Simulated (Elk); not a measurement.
**YbPd₃: Kohn–Sham core eigenvalues**

```
Yb Pd
1.0
     4.04600    0.00000    0.00000
     0.00000    4.04600    0.00000
     0.00000    0.00000    4.04600
Yb Pd
1 3
Direct
  0.00000 0.00000 0.00000
  0.00000 0.50000 0.50000
  0.50000 0.00000 0.50000
  0.50000 0.50000 0.00000
```

Atom numbers follow the list: Yb1, Pd2, Pd3, Pd4.

The geometry is COD entry 1522938, unchecked; take it as a test cell.

Spin polarisation is left out, and whether a magnetic state lies lower isn't shown here. Semilocal functionals without U also describe localised f shells poorly.

Theory: Elk 11.2.3 with local patches, DFT, PBE, all-electron APW+lo, Dirac cores, scalar-relativistic bands.

The runs use a Γ-centred 7×7×7 k mesh, Fermi–Dirac smearing of 0.0272 eV, R·Kmax = 8 on the mean sphere radius, lmax = 10, no spin polarisation; no run of a second program bears this one out, and levels, gaps and moments can depend on Elk's basis and start.

Levels are Kohn–Sham eigenvalues in eV below the Fermi level. Cores are solved by the Dirac equation on point nuclei, without Breit or QED terms; the bands are scalar-relativistic. These are initial-state values: measured binding energies are usually larger (except deep s levels of the heaviest atoms), while splittings and shifts carry over better.

Yb1 (sphere radius 2.58 bohr, 68.16 e inside): 1s 61166.8, 2s 10355.0, 2p1/2 9875.5, 2p3/2 8828.4, 3s 2332.6, 3p1/2 2121.2, 3p3/2 1898.99, 3d3/2 1539.86, 3d5/2 1491.31, 4s 457.19, 4p1/2 371.70, 4p3/2 321.32, 4d3/2 180.83, 4d5/2 171.65
Pd2 (sphere radius 2.40 bohr, 44.63 e inside): 1s 24151.9, 2s 3524.5, 2p1/2 3269.0, 2p3/2 3109.6, 3s 634.44, 3p1/2 533.63, 3p3/2 505.84, 3d3/2 327.41, 3d5/2 321.87

Task: What are the spin–orbit splittings of the core shells of Pd2?

Result: 2p 159.4 eV, 3p 27.8 eV, 3d 5.5 eV.

Cost: the Elk run behind this (4 atoms in its input) needed 83 s (wall time) on one thread (processor not recorded).
